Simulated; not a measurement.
# LaRu3Si2 (P6_3/mcm, relaxed from a LaSi2Ru3-type start): a single-point run

Aim: a sound single-point run of LaRu3Si2 (P6_3/mcm, relaxed from a LaSi2Ru3-type start). The structure is shown as the input types it.

Program: an electronic-structure code. Level of theory: DFT PBE, scalar-relativistic, plane waves, PAW. These are calculated values, not measurements.

1 further run of the same task is left out (for a known fault of the program).

### 1 Starting point

It takes space group P6_3/mcm (No. 193, hexagonal). Conventional cell: a = 5.653 Å, b = 5.653 Å, c = 7.272 Å, α = 90.00°, β = 90.00°, γ = 120.00°. La (site symmetry -3m) has 6 Si at 3.26 Å and 12 Ru at 3.26 to 3.46 Å and 2 La at 3.64 Å as nearest neighbours. Si (site symmetry 32) is surrounded by 6 Ru at 2.45 Å and 3 La at 3.26 Å. Ru (site symmetry m2m) has 4 Si at 2.45 Å as nearest neighbours.

Coordinates:

```xyz
12
Lattice="5.6528 0.0000 0.0000 -2.8264 4.8955 0.0000 0.0000 0.0000 7.2725" Properties=species:S:1:pos:R:3 pbc="T T T"
La    0.0000    0.0000    0.0000
La    0.0000    0.0000    3.6362
Si    0.0000    3.2637    0.0000
Si    2.8264    1.6318    3.6362
Si    2.8264    1.6318    0.0000
Si    0.0000    3.2637    3.6362
Ru   -0.1152    4.8955    1.8181
Ru    1.3556    2.3480    5.4544
Ru   -1.3556    2.3480    1.8181
Ru    2.9416    0.0000    5.4544
Ru    1.4708    2.5475    1.8181
Ru    4.1820    2.5475    5.4544
```

### 2 The run

input.yaml

```yaml
crystal:
  lattice:
    - [5.652831344826, 4.999998168837e-11, 0.0]
    - [-2.826415672456, 4.895495547903, 0.0]
    - [0.0, 0.0, 7.272498097]
  atoms:
    - { symbol: La, position: [0.0, 0.0, 0.0] }
    - { symbol: La, position: [0.0, 0.0, 0.5] }
    - { symbol: Si, position: [0.3333333333333, 0.6666666666667, 2.034234326126e-17] }
    - { symbol: Si, position: [0.6666666666667, 0.3333333333333, 0.5] }
    - { symbol: Si, position: [0.6666666666667, 0.3333333333333, -1.378080253535e-17] }
    - { symbol: Si, position: [0.3333333333333, 0.6666666666667, 0.5] }
    - { symbol: Ru, position: [0.4796221098, 1.0, 0.25] }
    - { symbol: Ru, position: [0.4796221098, 0.4796221098, 0.75] }
    - { symbol: Ru, position: [-3.425316535402e-17, 0.4796221098, 0.25] }
    - { symbol: Ru, position: [0.5203778902, -3.425316535402e-17, 0.75] }
    - { symbol: Ru, position: [0.5203778902, 0.5203778902, 0.25] }
    - { symbol: Ru, position: [1.0, 0.5203778902, 0.75] }
basis:
  ecutwfc: 420
  ecutrho_ratio: 4
kpoints:
  mp_grid: { grid: [6, 6, 4] }
hamiltonian:
  xc: pbe
scf:
  occupations: { method: fixed }
  max_iter: 60
output:
  forces: true
  stress: true
```

Command:

```bash
> dft run input.yaml --threads 4 --pin off --max-ram 8192MiB --backend cpu --events-out ev --progress --plain --runs-dir out
```

**Question.** How will this run end, and is anything wrong with its input?

The run converged and reported no error, with warnings (band overlap at count, metallic iterate, unresolved pair at count). Its log warns: «a fill by count may have filled part of one level: at k-index 0 the highest filled band, 15.992512 eV, and the lowest empty band, 15.992512 eV, stand 7.105e-15 eV apart ...»

The suspect setting: scf.occupations.method is fixed; scf.occupations.width is missing. The risk: fixed occupations where they can't hold. It still converged here, which does not make the setting sound.

Run again and compare: set scf.occupations.method to gaussian and scf.occupations.width to 0.05.

Of two timed runs behind this (inputs of 12 atoms), the shorter needed 12 s of wall time and the longer 56 s, on 4 threads of AMD EPYC 7R43 (Zen 3). Of these: PBE single point, 56 s. The hosts were shared with other jobs. The program was a development build.
